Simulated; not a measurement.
A 2-atom cell of CdO started from a crystallographic database, relaxed with r2SCAN, was run in a plane-wave code under altered settings. All numbers are computed, without spin polarisation but where a row says otherwise.

```xyz
2
Lattice="0.0000 2.3530 2.3530 2.3530 0.0000 2.3530 2.3530 2.3530 0.0000" Properties=species:S:1:pos:R:3 pbc="T T T"
Cd    0.0000    0.0000    0.0000
O     2.3530    2.3530    2.3530
```

The base run's other keys:
```yaml
kpoints:
  mp_grid: { grid: [4, 4, 4] }
hamiltonian:
  xc: hse06
scf:
  occupations: { method: fermi_dirac, width: 0.02 }
  n_extra_bands: 4
```

It takes 15 iterations with 531 plane waves at 420 eV and 8 k points, and leaves a mean stress of -0.02 GPa. The gap over this mesh is 0.920 eV. It ran on 4 threads of Arm Neoverse V1 (shared host).

Outcomes, with energy and stress as changes against the base:

| setting | outcome | ΔF (meV/atom) | Δ mean stress (GPa) | gap on the mesh (eV) | iterations | wall time |
| --- | --- | --- | --- | --- | --- | --- |
| hamiltonian.xc: wpbeh | converged | – | +0.5 | 0.886 | 16 | 2.8 s |
| hamiltonian.xc: r2scan50 (cutoff then 500 eV) | converged | – | -5.8 | 4.116 | 26 | 4.3 s |
| hamiltonian.xc: cam_b3lyp | converged | – | +0.2 | 3.916 | 23 | 3.5 s |
| PBE hybrid, exx coeff 1.5, omega 0.5 1/Å | refused | – | – | – | – | 0.01 s |
| scf.n_extra_bands: 5000 | refused | – | – | – | – | 0.58 s |
| scf.n_bands: 12 | refused | – | – | – | – | 0.01 s |

A dash marks a value that wasn't obtained or can't be compared. Stress is positive in compression. The base took 2.7 s.

- hamiltonian.xc: wpbeh. The mean stress moves by +0.5 GPa and the gap on the mesh by -0.034 eV (to 0.886). It's another functional on the same cell, so totals aren't comparable.
- hamiltonian.xc: r2scan50. The cutoff follows the functional, from 420 to 500 eV. The mean stress moves by -5.8 GPa and the gap on the mesh by +3.197 eV (to 4.116). It's another functional on the same cell, so totals aren't comparable.
- hamiltonian.xc: cam_b3lyp. The mean stress moves by +0.2 GPa and the gap on the mesh by +2.996 eV (to 3.916). It's another functional on the same cell, so totals aren't comparable.
- PBE hybrid, exx coeff 1.5, omega 0.5 1/Å. The input is refused before any iteration. Error: invalid value for `hamiltonian.xc.exx.coeff`: must be finite and in (0, 1]; got 1.5
- scf.n_extra_bands: 5000. It is rejected at once. Error: inconsistent input (scf.n_extra_bands, basis.ecutwfc, kpoints): n_bands = 5013 exceeds the smallest per-k basis n_pw = 492 (k-point 6, counted from 0 among those solved) — raise basis.ecutwfc or lower scf.n_extra_bands
- scf.n_bands: 12. It is rejected at once. Error: YAML parse error: line 16 column 3: unknown field `n_bands`, expected one of max_iter, algorithm, n_extra_bands, self_checks, convergence, lower_state_search, omitted_lower_state_checks, lower_solution_reach, mixing, occupations, eigensolver, initial_density, exx

Spin-orbit coupling is left out.

The program warns that its thresholds are loose for a hybrid's stress.

The meshes of the hybrids are coarse, so their gaps aren't converged to the digits shown.
